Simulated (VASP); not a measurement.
SrMn2P2:

```
Sr Mn P
1.0
     3.85173    0.00000    0.00000
    -1.92586    3.33569    0.00000
     0.00000    0.00000    7.12575
Sr Mn P
1 2 2
Direct
  0.00000 0.00000 0.00000
  0.33333 0.66667 0.61223
  0.66667 0.33333 0.38777
  0.33333 0.66667 0.29406
  0.66667 0.33333 0.70594
```

The cell is a database's computed one.

Base run:

| Property | Result |
| --- | --- |
| Program | VASP 6.6.1 |
| Functional | PBE |
| Potentials or basis | VASP PAW PBE potentials, release 64 (Sr_sv, Mn_pv, P) |
| Cutoff | 520 eV |
| k mesh | 6 × 6 × 3 |
| Occupations | fermi-dirac, width 0.05 eV |
| Spin | collinear spin, ferromagnetic start |
| Starting moments | [0.0, 4.0, 4.0, 0.0, 0.0] μB |
| Hubbard terms | Mn d U = 2 eV |

Its results: band gap on the k mesh none (metal or under the smearing width); pressure 7.2 GPa; net moment 5.95 μB per cell; site moments Sr +0.01; Mn +2.99; P -0.14 μB; largest force 1.006 eV/Å.

Question: The run is repeated on the same cell with these changes: hubbard terms from Mn d U = 2 eV to none. What comes out?

Answer: Band gap on the k mesh none (metal or under the smearing width); pressure -0.2 GPa; net moment 4.17 μB per cell; site moments Sr +0.00; Mn +2.12; P -0.10 μB; largest force 0.032 eV/Å.

Caveats: only a ferromagnetic start was run, and an antiferromagnetic order may lie lower in energy; the U is typed as a test and isn't derived for this compound (some runs); forces of over 1 eV/Å show positions far from the minimum, so gaps and moduli don't describe the material at rest (some runs).

Wall-clock times with 5 atoms in the input: PBE+U single point, 89 s; PBE single point, 93 s. They ran on one MPI rank of AMD EPYC 9R45 (Zen 5). Launch command: `mpirun -np 1 vasp_std > vasp.out`. Each time covers all that its run computed. The hosts were shared with other jobs.
